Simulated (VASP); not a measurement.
ZrSnTe:

```xyz
6
Lattice="4.0971 0.0000 0.0000 0.0000 4.0971 0.0000 0.0000 0.0000 8.7858" Properties=species:S:1:pos:R:3 pbc="T T T"
Te    0.0000    2.0485    3.3438
Te    2.0485    0.0000    5.4421
Sn    2.0485    2.0485    0.0000
Sn    0.0000    0.0000    0.0000
Zr    0.0000    2.0485    6.4702
Zr    2.0485    0.0000    2.3156
```

The cell comes from a database or a generator and needn't be the stable form of this composition.

| Property | Result |
| --- | --- |
| Program | VASP 6.6.1 |
| Task | relaxation of cell and atoms |
| Functional | LDA |
| Potentials or basis | VASP PAW LDA potentials, release 64 (Te, Sn_d, Zr_sv) |
| Cutoff | 600 eV |
| k mesh | 5 × 5 × 3 |
| Occupations | fermi-dirac, width 0.05 eV |
| Spin | no spin polarisation |
| Hubbard terms | Zr d U = 3 eV |

At the start: pressure -2.9 GPa; volume 24.58 Å³/atom.

Task: Where does the relaxation end?

Result: Over 7 steps the energy falls by 8.0 meV/atom and the volume is 23.79 Å³/atom (-3.2 %); space group P4/nmm (No. 129, to 0.05 Å).

Step by step:
```csv
step,energy change (eV),largest force (eV/Å),pressure (GPa),volume (Å³)
1,0.0000,0.1196,-2.89,147.48
2,-0.0015,0.1447,3.26,138.23
3,-0.0450,0.1351,0.02,142.70
4,-0.0450,0.1354,0.08,142.61
5,-0.0468,0.0867,0.07,142.58
6,-0.0477,0.0226,0.06,142.55
7,-0.0478,0.0063,-0.07,142.75
```

Final structure:
```
CELL_PARAMETERS angstrom
4.04952 0.00000 0.00000
0.00000 4.04952 0.00000
0.00000 0.00000 8.70525
ATOMIC_POSITIONS crystal
Te 0.00000 0.50000 0.38274
Te 0.50000 0.00000 0.61726
Sn 0.50000 0.50000 0.00000
Sn 0.00000 0.00000 0.00000
Zr 0.00000 0.50000 0.73541
Zr 0.50000 0.00000 0.26459
```

Caveat: U without spin polarisation on a metal has little footing; the U is typed as a test and isn't derived for this compound.

The LDA+U cell relaxation behind this (6 atoms in its input) took 6.2 min of wall time on one MPI rank of Intel Xeon Platinum 8488C (Sapphire Rapids). Launch command: `mpirun -np 1 vasp_std > vasp.out`. The host was shared with other jobs, which can slow a run.
